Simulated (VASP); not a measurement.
TiPbO3: band structure with BLYP

The system is TiPbO3.

```
Pb Ti O
1.0
     3.96905    0.00000    0.00000
     0.00000    3.96905    0.00000
     0.00000    0.00000    3.96905
Pb Ti O
1 1 3
Cartesian
  0.0000 0.0000 0.0000
  1.9845 1.9845 1.9845
  0.0000 1.9845 1.9845
  1.9845 1.9845 0.0000
  1.9845 0.0000 1.9845
```

Measurements of this composition are mostly on another form, of space group No. 99.

- Program: VASP 6.6.1
- Task: band structure
- Functional: BLYP
- Potentials or basis: VASP PAW PBE potentials, release 64 (Pb_d, Ti_sv, O)
- Cutoff: 520 eV
- k mesh: 7 × 7 × 7
- Occupations: fermi-dirac, width 0.05 eV
- Spin: no spin polarisation
- Further INCAR settings: ALGO = Normal; EDIFF = 1e-06; NBANDS = 30

The pressure is 5.6 GPa and the band gap on the k mesh is 1.85 eV, indirect (least direct gap 1.85 eV). The band gap along the path is 1.68 eV, indirect (least direct gap 1.68 eV).

Levels at the corners of the path, in eV from the valence-band top:
```tsv
point	band 18	band 19	band 20	band 21	band 22	band 23	band 24	band 25	band 26	band 27
Γ	-1.37	-1.37	-0.91	-0.91	-0.91	1.68	1.68	1.68	3.67	3.67
X	-2.63	-1.57	-0.88	-0.88	0.00	1.68	2.93	3.24	3.24	3.67
X	-2.63	-1.57	-0.88	-0.88	0.00	1.68	2.93	3.24	3.24	3.67
M	-2.48	-2.48	-1.98	-1.52	-0.25	3.26	3.26	3.90	4.61	4.98
M	-2.48	-2.48	-1.98	-1.52	-0.25	3.26	3.26	3.90	4.61	4.98
Γ	-1.37	-1.37	-0.91	-0.91	-0.91	1.68	1.68	1.68	3.67	3.67
Γ	-1.37	-1.37	-0.91	-0.91	-0.91	1.68	1.68	1.68	3.67	3.67
R	-4.24	-4.24	-0.30	-0.30	-0.30	3.56	3.56	3.56	6.68	6.68
R	-4.24	-4.24	-0.30	-0.30	-0.30	3.56	3.56	3.56	6.68	6.68
X	-2.63	-1.57	-0.88	-0.88	0.00	1.68	2.93	3.24	3.24	3.67
M	-2.48	-2.48	-1.98	-1.52	-0.25	3.26	3.26	3.90	4.61	4.98
R	-4.24	-4.24	-0.30	-0.30	-0.30	3.56	3.56	3.56	6.68	6.68
```

Run time: 2.2 min on 1 thread of Intel(R) Xeon(R) Platinum 8488C (Sapphire Rapids), on a shared host, peak memory 0.2 GiB.

Caveat: the PAW data sets were made with another functional, which shifts forces and pressure a little; spin-orbit coupling is left out, which as a rule narrows the gap of such compounds by several tenths of an eV; the mesh misses the band edges, which the band path finds closer together.
